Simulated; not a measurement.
# SnS2: response to strain

Aim: deform SnS2 (equal xx and yy strain of -2 %) and compute stress, forces and field gradients with LAPW, PAW and all-electron datasets made for the crystal.

Method: DFT PBE, scalar-relativistic.

**1. The structure to begin with**

Symmetry: P-3m1, No. 164, trigonal system. The conventional cell has a = 3.598 Å, b = 3.598 Å, c = 5.494 Å, α = 90.00°, β = 90.00°, γ = 120.00°. Sn (site symmetry -3m) is surrounded by 6 S at 2.53 Å. S (site symmetry 3m) is surrounded by 3 Sn at 2.53 Å.

As a file:

```xyz
3
Lattice="3.5983 0.0000 0.0000 -1.7992 3.1162 0.0000 0.0000 0.0000 5.4940" Properties=species:S:1:pos:R:3 pbc="T T T"
Sn    0.0000    0.0000    0.0000
S     1.7992    1.0387    1.4499
S     0.0000    2.0775    4.0441
```

Atoms are numbered in the order of the input: Sn1, S2, S3.

**2. After the deformation**

Space group P-3m1 before, P-3m1 after.

**3. LAPW, all electrons**

input.yaml

```yaml
crystal:
  lattice:
    - [3.5263343351, 0.0, 0.0]
    - [-1.7631671675, 3.0538951164, 0.0]
    - [0.0, 0.0, 5.494]
  atoms:
    - { symbol: Sn, position: [0.0, 0.0, 0.0] }
    - { symbol: S, position: [0.6666666667, 0.3333333333, 0.2639] }
    - { symbol: S, position: [0.3333333333, 0.6666666667, 0.7361] }
kpoints:
  mp_grid: { grid: [10, 10, 6] }
  band_path:
    path:
      - [0.0, 0.0, 0.0]
      - [0.5, 0.0, 0.0]
      - [0.3333333333, 0.3333333333, 0.0]
      - [0.0, 0.0, 0.0]
      - [0.0, 0.0, 0.5]
      - [0.5, 0.0, 0.5]
      - [0.3333333333, 0.3333333333, 0.5]
      - [0.0, 0.0, 0.5]
      - [0.5, 0.0, 0.5]
    npoints: 5
scf:
  occupations: { method: fermi_dirac, width: 0.01 }
hamiltonian:
  xc: pbe
  pseudopotentials: { kind: all_electron, lapw: { basis_error: 0.001 } }
output:
  forces: true
  stress: true
  eigenvalues: true
```

Run with:

```console
> dft run input.yaml --threads 1 --pin off --max-ram 4096MiB --backend cpu --events-out ev --progress --plain --runs-dir out
```

Log, shortened:

```text
LAPW: plane waves up to 8.118 Å⁻¹, error target 1.0e-3 eV per atom; small_component_spin mean_spin; S in spheres of 1.087 Å, 14 of its electrons in bands, Dirac shells []; Sn in spheres of 1.413 Å, 22 of its electrons in bands, Dirac shells []
[...]
Pseudopotentials: kind: all_electron
Pseudopotential: Sn, LAPW, valence charge 22, Koelling and Harmon's equation, gaussian nucleus
Pseudopotential: S, LAPW, valence charge 14, Koelling and Harmon's equation, gaussian nucleus
Functional definition: PBE
[...]
Crystal: 3 atoms, lattice volume = 59.165 Å³
Basis set: ecut = 251.10297455885265 eV, 537 PW (Γ), exchange–correlation at level 2
Bands: 30, of which v1, the nominal top of the filled ones, is band 25 counted from 1 (24 counted from 0)
Symmetry: 12 space group operations
Space group: P-3m1 (ITA 164), of the structure as read, at distance tolerance 3.9e-5 Å
k-points: 72 of 600
[...]
SCF iter   1: F=—  HF=-189816.006042 eV  |F-HF|=—  |Δ(HF+E_count)|=         —  Δρ=4.06e-2  dr2=1.40e0  ethr=2.79e-3  ⟨swp⟩=2.0  Hψ=14857  notcnv=0
[...]
the basis was enlarged: its passes take 1.4 MiB over the memory plan, 1 of 1 planned eigensolver slots
[...]
SCF iter   8: F=-189815.493480 eV  HF=-189815.493480 eV  |F-HF|=7.53e-8  |Δ(HF+E_count)|=   2.78e-6  Δρ=9.40e-6  dr2=7.32e-8  ethr=2.52e-9  ⟨swp⟩=3.0  Hψ=6408  notcnv=0
[...]
NSCF: frozen V_eff on 41 k-points
SCF converged after 8 iterations
Free energy (F): -189815.493480 eV
[...]
E sigma→0 (E₀):  -189815.493480 eV
Fermi energy:    11.329272 eV
[...]
--- Forces (eV/Å), atoms counted from 1 ---
  atom   1  Sn     0.00000000     0.00000000    -0.00000000
  atom   2  S      0.00000000     0.00000000     0.79324578
  atom   3  S     -0.00000000    -0.00000000    -0.79324578
[...]
--- Stress (GPa, compression-positive) ---
       14.956606      -0.000000       0.000000
       -0.000000      14.956606       0.000000
        0.000000       0.000000      13.286760
  P = ⅓ Tr σ = 14.4000 GPa (144.000 kbar)
--- Band table (eV; the first three rows and the last of 72) ---
[...]
```

Wall time 21 s (1 thread of Intel Xeon Platinum 8488C (Sapphire Rapids), shared host); peak memory 0.5 GiB.

In short: pressure 14.40 GPa; gap 1.27 eV; largest force 0.793 eV/Å.

**4. PAW with frozen cores**

input.yaml

```yaml
crystal:
  lattice:
    - [3.5263343351, 0.0, 0.0]
    - [-1.7631671675, 3.0538951164, 0.0]
    - [0.0, 0.0, 5.494]
  atoms:
    - { symbol: Sn, position: [0.0, 0.0, 0.0] }
    - { symbol: S, position: [0.6666666667, 0.3333333333, 0.2639] }
    - { symbol: S, position: [0.3333333333, 0.6666666667, 0.7361] }
kpoints:
  mp_grid: { grid: [10, 10, 6] }
scf:
  occupations: { method: fermi_dirac, width: 0.01 }
hamiltonian:
  xc: pbe
  pseudopotentials: { kind: paw }
output:
  forces: true
  stress: true
  eigenvalues: true
  efg: { contact_densities: true }
```

Run with:

```console
> dft run input.yaml --threads 1 --pin off --max-ram 4096MiB --backend cpu --events-out ev --progress --plain --runs-dir out
```

Log:

```text
Sn: output.efg is read without spin–orbit coupling, which moves field gradients at and beside such atoms by some per cent and up to a factor of two; PAW files take it under magnetization.noncollinear and magnetization.spin_orbit
Engine: dft
Pseudopotentials: kind: paw
Pseudopotential: Sn, paw, valence charge 14, recommended cutoff 420 eV (normal)
Pseudopotential: S, paw, valence charge 6, recommended cutoff 420 eV (normal)
[... 1 set-up line as earlier in the session ...]
  parameter kappa = 0.804
  parameter beta = 0.06672455060314922
  exchange = pbe_x(kappa = kappa, mu = beta*pi^2/3)
  correlation = pbe_c(beta = beta)
Crystal: 3 atoms, lattice volume = 59.165 Å³
Basis set: ecut = 420 eV, 1141 PW (Γ), exchange–correlation on 48×48×80 points (8 copies of the dense FFT grid, shifted against one another)
Bands: 17, of which v1, the nominal top of the filled ones, is band 13 counted from 1 (12 counted from 0)
[... 2 set-up lines as earlier in the session ...]
k-points: 72 of 600
Non-local potential: Sn, projectors of the file, l = 0: 2, l = 1: 2, l = 2: 2, l = 3: 2
Non-local potential: S, projectors of the file, l = 0: 2, l = 1: 2, l = 2: 2
PAW form: soft (Blöchl's): semilocal exchange-correlation on the pseudo side does not see the compensation charge
PAW one-centre angular grid: Sn, 590 points (default); XC on 64 Gauss nodes
PAW one-centre angular grid: S, 110 points (default); XC on 64 Gauss nodes
Initial density: superposition of atomic densities (neutral atoms: chi_scale 0, normalization atom), corrected by the library's trained network
Initial wavefunctions: pseudopotential atomic-orbital guess
Functional: x = pbe(κ = 0.804, μ = 0.2195149727645171), c = pbe(β = 0.06672455060314922)
SCF iter   1: F=—  HF=-7829.044727 eV  |F-HF|=—  |Δ(HF+E_count)|=         —  Δρ=1.37e-3  dr2=1.52e-3  ethr=1.77e-3  ⟨swp⟩=6.6  Hψ=7386  notcnv=0
preconditioner: auto → Resta (q_TF=auto, 2.379 Å⁻¹)  ε∞=3.2  [insulator: Δε(μ)=1.263 eV  Ē_g=16.524 eV  σ=0.010 eV  W_gap=1.00  n_scr=22 (ndim 8)  ℏωp=24.6 eV  f_vac=0.008  D(μ)=0.00/eV (n_scr^D=0)  ε∞_Penn≈3.2]
SCF iter   2: F=—  HF=-7829.042960 eV  |F-HF|=—  |Δ(HF+E_count)|=   1.77e-3  Δρ=8.10e-4  dr2=4.26e-4  ethr=5.84e-6  ⟨swp⟩=2.2  Hψ=3038  notcnv=0
SCF iter   3: F=—  HF=-7829.043025 eV  |F-HF|=—  |Δ(HF+E_count)|=   6.52e-5  Δρ=3.06e-4  dr2=3.56e-5  ethr=1.64e-6  ⟨swp⟩=2.0  Hψ=2448  notcnv=0
SCF iter   4: F=—  HF=-7829.042977 eV  |F-HF|=—  |Δ(HF+E_count)|=   4.81e-5  Δρ=1.43e-4  dr2=7.43e-6  ethr=1.37e-7  ⟨swp⟩=2.3  Hψ=1799  notcnv=0
SCF iter   5: F=—  HF=-7829.042980 eV  |F-HF|=—  |Δ(HF+E_count)|=   3.13e-6  Δρ=1.38e-5  dr2=1.38e-7  ethr=2.86e-8  ⟨swp⟩=2.0  Hψ=2143  notcnv=0
SCF iter   6: F=-7829.042980 eV  HF=-7829.042980 eV  |F-HF|=1.32e-8  |Δ(HF+E_count)|=   1.69e-7  Δρ=3.90e-6  dr2=1.11e-8  ethr=3.85e-10  ⟨swp⟩=6.0  Hψ=5562  notcnv=0
SCF 1 converged in 6 iterations: F = -7829.042980 eV  dr2 = 1.11e-8
SCF converged after 6 iterations
Free energy (F): -7829.042980 eV
Harris-Foulkes:  -7829.042980 eV  (|F-HF|=1.32e-8)
Internal energy: -7829.042980 eV  (E = F + TS)
E sigma→0 (E₀):  -7829.042980 eV
Fermi energy:    9.397612 eV
--- Per-component energies (eV) ---
  E_band       = -73.408985
  E_kinetic    = 406.890006
  E_local      = -1378.680640  (includes V_loc(G=0)·N_el)
  E_nonlocal   = 27.709746
  E_hartree    = 759.396509
  E_xc         = -577.245902
  E_vxc        = -272.229347  (∫ρ·V_xc dr)
  E_paw        = -5344.001908  (= ΣΔE_a)
  E_vpaw       = -375.891808  (= ΣTr[D̂ρ^β])
  E_aug_tail   = 0.000003  (compensation charges beyond the density's cutoff)
  E_ewald      = -1723.110794
  E_smearing   = -0.000000  (= −TS)
  E_closure    = -0.000000  (closes the sum)
  Σ components = -7829.042980   (vs F -7829.042980, Δ=0.00e0)
--- Forces (eV/Å), atoms counted from 1 ---
  atom   1  Sn     0.00000000    -0.00000000    -0.00000000
  atom   2  S      0.00000000    -0.00000000     0.79660384
  atom   3  S     -0.00000000     0.00000000    -0.79660384
  max |Σ_I F_I| component: 1.85e-17 eV/Å
--- Stress (GPa, compression-positive) ---
       14.979702      -0.000000       0.000000
       -0.000000      14.979702       0.000000
        0.000000       0.000000      13.305299
  P = ⅓ Tr σ = 14.4216 GPa (144.216 kbar)
--- PAW observables at the nuclei: V_zz in 10²¹ V/m², potentials from the cell's mean, atoms counted from 1 ---
  atom   1  Sn V_zz =    +0.677126   η = 0.0000   by run symmetry: allowed
            electrostatic potential = -8172.000711 V   contact ρ = 1236300.780144 e/Å³
  atom   2  S  V_zz =    -3.544267   η = 0.0000   by run symmetry: allowed
            electrostatic potential = -1636.489114 V   contact ρ = 19771.348302 e/Å³
  atom   3  S  V_zz =    -3.544267   η = 0.0000   by run symmetry: allowed
            electrostatic potential = -1636.489114 V   contact ρ = 19771.348302 e/Å³
--- Band table (eV; the first three rows and the last of 72) ---
  k-point 0: bands = ["-12.5470", "-12.5470", "-12.4812", "-12.4418", "-12.4418", "-6.1317", "-3.5707", "2.2004", "7.8379", "7.8379", "8.0581", "8.0581", "8.7640", "11.0549", "12.2409", "14.2335", "14.2335"]
  k-point 1: bands = ["-12.5470", "-12.5470", "-12.4810", "-12.4418", "-12.4418", "-6.0656", "-3.7459", "2.5583", "7.7704", "7.7704", "8.0570", "8.1508", "8.1508", "11.5310", "12.2959", "14.1059", "14.1059"]
  k-point 2: bands = ["-12.5471", "-12.5471", "-12.4807", "-12.4419", "-12.4419", "-5.9072", "-4.1005", "3.4386", "6.7827", "7.6924", "7.6924", "8.2802", "8.2802", "12.1572", "12.4130", "13.8715", "13.8715"]
  k-point 71: bands = ["-12.6019", "-12.5619", "-12.4575", "-12.4366", "-12.4023", "-3.2760", "-2.9842", "1.0998", "3.6104", "3.9015", "4.5489", "8.1981", "8.2560", "12.0470", "13.7225", "13.9203", "15.6550"]
```

It took 3.9 s on 1 thread of Intel Xeon Platinum 8488C (Sapphire Rapids), shared host; peak memory 0.44 GiB.

This run gives: pressure 14.42 GPa; gap on the k mesh 1.27 eV; largest force 0.797 eV/Å; Vzz Sn1 0.68 (η = 0.00), S2 -3.54 (η = 0.00) (10²¹ V/m²).

**5. Datasets made for this crystal**

input.yaml: that of step 4 with these lines changed.

```diff
@@ -15,3 +15,3 @@
   xc: pbe
-  pseudopotentials: { kind: paw }
+  pseudopotentials: { kind: all_electron, datasets: crystal }
 output:
```

Run with:

```console
> dft run input.yaml --threads 1 --pin off --max-ram 4096MiB --backend cpu --events-out ev --progress --plain --runs-dir out
```

Log:

```text
hamiltonian.pseudopotentials.datasets: crystal makes datasets for this crystal and solves the spheres of its atoms anew in each pass: cutoff 280.0 eV, the density's 1120.0 eV; for an error of 0.50 meV an atom under PBE, 1.5 meV for the cell; an energy difference from a run of another recipe may be off by several times the error for the cell, under r2SCAN by more, where some 0.1 meV an atom stays at smaller errors; S in spheres of 1.132 Å, 6 of its electrons in bands; Sn in spheres of 1.360 Å, 14 of its electrons in bands, 8 on its site; only band paths and densities of states list, in semicore columns, the levels of the semicore shells that are solved separately: 4s of Sn, 4p of Sn
Sn: output.efg is read without spin–orbit coupling, which moves field gradients at and beside such atoms by some per cent and up to a factor of two; PAW files take it under magnetization.noncollinear and magnetization.spin_orbit
[... 2 set-up lines as earlier in the session ...]
Pseudopotential: Sn, paw, valence charge 22, recommended cutoff 280 eV (normal), Koelling and Harmon's equation, gaussian nucleus
Pseudopotential: S, paw, valence charge 6, recommended cutoff 280 eV (normal), Koelling and Harmon's equation, gaussian nucleus
[... 5 set-up lines as earlier in the session ...]
Crystal: 3 atoms, lattice volume = 59.165 Å³
Basis set: ecut = 280 eV, 627 PW (Γ), exchange–correlation on 40×40×60 points (8 copies of the dense FFT grid, shifted against one another)
Bands: 17, of which v1, the nominal top of the filled ones, is band 13 counted from 1 (12 counted from 0)
[... 2 set-up lines as earlier in the session ...]
k-points: 72 of 600
Non-local potential: Sn, projectors of the file, l = 0: 1, l = 1: 1, l = 2: 2
Non-local potential: S, projectors of the file, l = 0: 1, l = 1: 1, l = 2: 2
[... 1 set-up line as earlier in the session ...]
PAW one-centre angular grid: Sn, 590 points (default); XC on its mesh's 1861 points in the sphere
PAW one-centre angular grid: S, 110 points (default); XC on its mesh's 1925 points in the sphere
Initial density: superposition of atomic densities (neutral atoms: chi_scale 0, normalization atom)
[... 2 set-up lines as earlier in the session ...]
iter 1 solved again at ethr=5.76e-3 eV; its pass at ethr=1.00e-1 eV (dr2=1.50e0 eV) is discarded
SCF iter   1: F=—  HF=-189815.919773 eV  |F-HF|=—  |Δ(HF+E_count)|=         —  Δρ=4.42e-2  dr2=1.62e0  ethr=5.76e-3  ⟨swp⟩=3.4  Hψ=6497  notcnv=0
preconditioner: auto → Resta (q_TF=auto, 2.379 Å⁻¹)  ε∞=3.3  [insulator: Δε(μ)=1.749 eV  Ē_g=16.144 eV  σ=0.010 eV  W_gap=1.00  n_scr=22 (ndim 8)  ℏωp=24.6 eV  f_vac=0.000  D(μ)=0.00/eV (n_scr^D=0)  ε∞_Penn≈3.3]
SCF iter   2: F=—  HF=-189815.525717 eV  |F-HF|=—  |Δ(HF+E_count)|=   3.94e-1  Δρ=2.00e-2  dr2=2.48e-1  ethr=5.76e-3  ⟨swp⟩=3.0  Hψ=2631  notcnv=0  defer=3
iter 3 solved again at ethr=5.88e-5 eV; its pass at ethr=9.52e-4 eV (dr2=1.53e-2 eV) is discarded
SCF iter   3: F=—  HF=-189815.491319 eV  |F-HF|=—  |Δ(HF+E_count)|=   3.44e-2  Δρ=5.93e-3  dr2=1.52e-2  ethr=5.88e-5  ⟨swp⟩=3.1  Hψ=6151  notcnv=0  defer=29
SCF iter   4: F=—  HF=-189815.493124 eV  |F-HF|=—  |Δ(HF+E_count)|=   1.80e-3  Δρ=1.54e-3  dr2=1.12e-3  ethr=5.84e-5  ⟨swp⟩=3.4  Hψ=3058  notcnv=0  defer=20
SCF iter   5: F=—  HF=-189815.494386 eV  |F-HF|=—  |Δ(HF+E_count)|=   1.26e-3  Δρ=4.23e-4  dr2=1.05e-4  ethr=4.32e-6  ⟨swp⟩=3.6  Hψ=3305  notcnv=0  defer=20
SCF iter   6: F=—  HF=-189815.494490 eV  |F-HF|=—  |Δ(HF+E_count)|=   1.03e-4  Δρ=1.65e-4  dr2=1.59e-5  ethr=4.04e-7  ⟨swp⟩=3.2  Hψ=2872  notcnv=0  defer=12
SCF iter   7: F=—  HF=-189815.494522 eV  |F-HF|=—  |Δ(HF+E_count)|=   3.23e-5  Δρ=3.32e-5  dr2=9.47e-7  ethr=6.13e-8  ⟨swp⟩=3.1  Hψ=2833  notcnv=0  defer=5
SCF iter   8: F=—  HF=-189815.494523 eV  |F-HF|=—  |Δ(HF+E_count)|=   1.22e-6  Δρ=1.26e-5  dr2=1.38e-7  ethr=3.64e-9  ⟨swp⟩=3.1  Hψ=3019  notcnv=0  defer=4
SCF iter   9: F=-189815.494523 eV  HF=-189815.494523 eV  |F-HF|=8.15e-10  |Δ(HF+E_count)|=   2.46e-7  Δρ=3.00e-6  dr2=8.71e-9  ethr=5.33e-10  ⟨swp⟩=3.0  Hψ=3058  notcnv=0  defer=3
SCF 1 converged in 9 iterations: F = -189815.494521 eV  dr2 = 8.71e-9
  Residual-converged pass: ⟨swp⟩=3.0  Hψ=2404  notcnv=0  max |occ|·‖R‖ = 6.4e-6 eV (tolerance 6.5e-6 eV)  dr2=8.96e-9  dr2_onsite=3.75e-9  max |Δocc| = 0.0e0
SCF converged after 9 iterations
Free energy (F): -189815.494521 eV
Harris-Foulkes:  -189815.494521 eV  (|F-HF|=8.15e-10)
Internal energy: -189815.494521 eV  (E = F + TS)
E sigma→0 (E₀):  -189815.494521 eV
Past the cutoff: the bands carry plane waves up to 1.75 times it, of which those up to 1.5 times it add -0.000173 eV an atom, each by itself; the spheres take 0.000129 eV an atom off the energy for waves past 1.75 times it
By the cutoff:   a pressure is off by up to 0.006 GPa (1.2 times the spheres' own share and the shells' term, over an atom's volume, and 0.004 GPa: a bound that held against runs at twice the plane waves)
Past the cutoffs: a stress includes 0.0019 GPa for waves and charges beyond them, in addition to the slope of what the spheres take
In the spheres:  the bands' charges fall short by 9.2e-7 e at most (sound up to 1e-3), those of shells solved beside the bands by 1.3e-8 e (sound up to 5e-4)
Fermi energy:    11.329216 eV
--- Per-component energies (eV) ---
  The terms above E_closure are by the made datasets' own strengths, without shells solved beside the bands.
--- Forces (eV/Å), atoms counted from 1 ---
  atom   1  Sn     0.00000000    -0.00000000    -0.00000000
  atom   2  S      0.00000000    -0.00000000     0.79320592
  atom   3  S     -0.00000000     0.00000000    -0.79320592
  max |Σ_I F_I| component: 3.70e-17 eV/Å
--- Stress (GPa, compression-positive) ---
       14.953016      -0.000000       0.000000
       -0.000000      14.953016       0.000000
        0.000000       0.000000      13.283391
  P = ⅓ Tr σ = 14.3965 GPa (143.965 kbar)
  It holds what live shells' own plane waves past their cutoff add
--- PAW observables at the nuclei: V_zz in 10²¹ V/m², potentials from the cell's mean, atoms counted from 1 ---
  atom   1  Sn V_zz =    +0.674214   η = 0.0000   by run symmetry: allowed
            electrostatic potential = -8171.749570 V   contact ρ = 1236212.789222 e/Å³
  atom   2  S  V_zz =    -3.541490   η = 0.0000   by run symmetry: allowed
            electrostatic potential = -1636.314273 V   contact ρ = 19789.432169 e/Å³
  atom   3  S  V_zz =    -3.541490   η = 0.0000   by run symmetry: allowed
            electrostatic potential = -1636.314273 V   contact ρ = 19789.432169 e/Å³
--- Band table (eV; the first three rows and the last of 72) ---
  k-point 0: bands = ["-10.6322", "-10.6322", "-10.5685", "-10.5284", "-10.5284", "-4.1958", "-1.6361", "4.1304", "9.7713", "9.7713", "9.9910", "9.9910", "10.6927", "12.9930", "14.1755"]
  k-point 1: bands = ["-10.6322", "-10.6322", "-10.5683", "-10.5284", "-10.5284", "-4.1297", "-1.8116", "4.4882", "9.7037", "9.7037", "9.9873", "10.0838", "10.0838", "13.4681", "14.2305"]
  k-point 2: bands = ["-10.6322", "-10.6322", "-10.5680", "-10.5285", "-10.5285", "-3.9711", "-2.1666", "5.3680", "8.7146", "9.6259", "9.6259", "10.2133", "10.2133", "14.0940", "14.3477"]
  k-point 71: bands = ["-10.6874", "-10.6478", "-10.5432", "-10.5224", "-10.4897", "-1.3414", "-1.0506", "3.0351", "5.5443", "5.8342", "6.4825", "10.1292", "10.1875", "13.9797", "15.6561"]
```

Run time: 13 s. Hardware: 1 thread of Intel Xeon Platinum 8488C (Sapphire Rapids), shared host; peak memory 0.69 GiB.

In short: pressure 14.40 GPa; gap on the k mesh 1.28 eV; largest force 0.793 eV/Å; Vzz Sn1 0.67 (η = 0.00), S2 -3.54 (η = 0.00) (10²¹ V/m²).

**6. Side by side**

Stress (GPa, compression positive):

```
          method     xx     yy     zz    yz    xz    xy
            LAPW  14.96  14.96  13.29  0.00  0.00  0.00
             PAW  14.98  14.98  13.31  0.00  0.00  0.00
crystal datasets  14.95  14.95  13.28  0.00  0.00  0.00
```

Forces (eV/Å):

```
atom  LAPW x  LAPW y  LAPW z  PAW x  PAW y   PAW z  crystal datasets x  crystal datasets y  crystal datasets z
 Sn1   0.000   0.000   0.000  0.000  0.000   0.000               0.000               0.000               0.000
  S2   0.000   0.000   0.793  0.000  0.000   0.797               0.000               0.000               0.793
  S3   0.000   0.000  -0.793  0.000  0.000  -0.797               0.000               0.000              -0.793
```

```
          method  pressure (GPa)  gap on the k mesh (eV)  largest force (eV/Å)  Vzz Sn1 (10²¹ V/m²)  Vzz S2 (10²¹ V/m²)  SCF cycles, all passes
            LAPW           14.40                    1.27                 0.793                    –                   –                       8
             PAW           14.42                    1.27                 0.797                 0.68               -3.54                       6
crystal datasets           14.40                    1.28                 0.793                 0.67               -3.54                       9
```

**7. Outcome**

| quantity | value |
| --- | --- |
| pressure | LAPW 14.40, PAW 14.42, crystal datasets 14.40 GPa |
| largest shear or deviatoric stress (LAPW) | 1.11 GPa |

What this shows: The largest part of the stress beyond the pressure is 1.11 GPa in size, in the zz component; the atoms are carried along and not relaxed. No run of the undeformed cell stands beside it, so the pressure holds what the given cell had before the change. PAW: stress within 0.02 GPa of LAPW, forces within 3 meV/Å. Crystal datasets: stress within 0.01 GPa of LAPW, forces within 1 meV/Å.
